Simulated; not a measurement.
MnAlGe (space group P4/nmm) relaxed with several functionals (plane waves to 420 eV, scalar-relativistic PAW, no spin-orbit coupling, symmetry kept). The database cell has 15.15 Å³/atom; its temperature or method isn't stated, so the comparison with it is no error of the functional. Collinear spin.

```json
{"functional": "PBE", "conventional cell": "a = 3.889 Å, b = 3.889 Å, c = 5.915 Å, α = 90.00°, β = 90.00°, γ = 90.00°", "V (Å³/atom)": "14.91", "against the database cell (%)": "-1.6", "gap on mesh (eV)": "0.00", "largest moment (μB)": "1.94"}
{"functional": "LDA", "conventional cell": "a = 3.828 Å, b = 3.828 Å, c = 5.722 Å, α = 90.00°, β = 90.00°, γ = 90.00°", "V (Å³/atom)": "13.97", "against the database cell (%)": "-7.8", "gap on mesh (eV)": "0.00", "largest moment (μB)": "1.54"}
```

Only parallel moments were tried here.

Cost: of two of the runs behind this (inputs of 6 atoms), the shorter needed 6.4 min of wall time and the longer 11 min, on one thread of Intel Xeon at 2.5 GHz (Skylake/Cascade Lake). The hosts were shared with other jobs. The program was a development build.
